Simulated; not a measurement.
Input of a run:

The input input.yaml:

```yaml
crystal:
  lattice:
    - [1.3245967099, 0.764756267, 4.2398614195]
    - [-1.3245967099, 0.764756267, 4.2398614195]
    - [0.0, -1.5295125341, 4.2398614195]
  atoms:
    - { symbol: Ir, position: [0.0, 0.0, 0.0], spin: 0.6 }
    - { symbol: Mn, position: [0.5, 0.5, 0.5], spin: 4.0 }
kpoints:
  mp_grid: { grid: [12, 12, 12] }
scf:
  occupations: { method: fermi_dirac, width: 0.05 }
hamiltonian:
  xc: pbesol
  pseudopotentials: { kind: all_electron, lapw: { basis_error: 0.001 } }
magnetization:
  spin_polarized: true
output:
  forces: true
  stress: true
  eigenvalues: true
```

Potentials or basis: all-electron LAPW, scalar-relativistic.

The run is started by

```bash
$ dft run input.yaml --threads 2 --pin off --max-ram 6144MiB --backend cpu --events-out ev --progress --plain --runs-dir out
```

Estimate the net moment.

1.20 μB per cell.

Predict the band gap on the k mesh.

none (metal or under the smearing width).

Estimate the pressure.

-7.7 GPa.

What does it give for the site moments?

Ir -0.06; Mn +1.26 μB.

Stress tensor (GPa, compression positive):
```
-7.47  0.00  0.00
 0.00 -7.47  0.00
 0.00  0.00 -8.23
```

 Spin-orbit coupling is left out, which matters for the levels of Ir.

The PBEsol single point behind this (2 atoms in its input) took 98 s of wall time on 2 threads of Intel Xeon Platinum 8259CL (Skylake/Cascade Lake), with a peak memory of 1.2 GiB. The host was shared with other jobs. The program was a development build.
